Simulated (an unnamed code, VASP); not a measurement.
# One calculation of NiH, two programs

The input INCAR:

```
PREC = Accurate ; ENCUT = 520
EDIFF = 1E-6 ; ISMEAR = -1
SIGMA = 0.05 ; LREAL = False
LASPH = True ; NELM = 150
ALGO = Normal ; ISIF = 2
LWAVE = False ; LCHARG = False
ISPIN = 2 ; MAGMOM = 1 0
LORBIT = 11 ; LMAXMIX = 4
GGA = PE ; NBANDS = 16
```

The input KPOINTS:

```
Automatic mesh
0
Gamma
  12 12 12
```

POSCAR

```
NiH
1.0
    0.0000000000      1.8386712457      1.8386712457
    1.8386712457      0.0000000000      1.8386712457
    1.8386712457      1.8386712457      0.0000000000
Ni H
1 1
Direct
    0.0000000000      0.0000000000      0.0000000000
    0.5000000000      0.5000000000      0.5000000000
```

The input input.yaml:

```yaml
crystal:
  lattice:
    - [0.0, 1.8386712457, 1.8386712457]
    - [1.8386712457, 0.0, 1.8386712457]
    - [1.8386712457, 1.8386712457, 0.0]
  atoms:
    - { symbol: Ni, position: [0.0, 0.0, 0.0], spin: 1.0 }
    - { symbol: H, position: [0.5, 0.5, 0.5] }
kpoints:
  mp_grid: { grid: [12, 12, 12] }
scf:
  occupations: { method: fermi_dirac, width: 0.05 }
hamiltonian:
  xc: pbe
  pseudopotentials: { kind: all_electron, lapw: { basis_error: 0.0005 } }
magnetization:
  spin_polarized: true
output:
  forces: true
  stress: true
  eigenvalues: true
```

Alike in both runs: task single point; functional PBE; k mesh 12 × 12 × 12; occupations fermi-dirac, width 0.05 eV; collinear spin.

```csv
,VASP,unnamed code
version,VASP 6.6.1,unnamed code
potentials or method,"VASP PAW PBE potentials, release 64 (Ni, H)","all-electron LAPW, scalar-relativistic"
plane-wave cutoff (eV),520,see its input
```

|  | VASP | unnamed code | unnamed code less VASP |
| --- | --- | --- | --- |
| gap on the k mesh at the Fermi level (eV) | none | none | - |
| pressure (GPa) | 7.9 | 7.9 | +0.02 |
| net moment per atom (μB) | 0.00 | 0.00 | 0.000 |

A gap of «none» marks a metal or a gap that the smearing closes. The unnamed code ran all-electron here, so the differences hold the error of VASP's frozen core and of both bases.

Caveats: the starting moments weren't kept (unnamed code).

Cost of the runs:

- unnamed code: 7.5 s of wall time on 2 threads of an Intel Xeon Platinum 8488C (Sapphire Rapids), started by `dft run input.yaml --threads 2 --pin off --max-ram 5120MiB --backend cpu --events-out ev --progress --plain --runs-dir out`.

Each time is that of a single run on a host shared with other jobs, which can slow it. A run may also have computed things that aren't shown. The unnamed code was a development build.
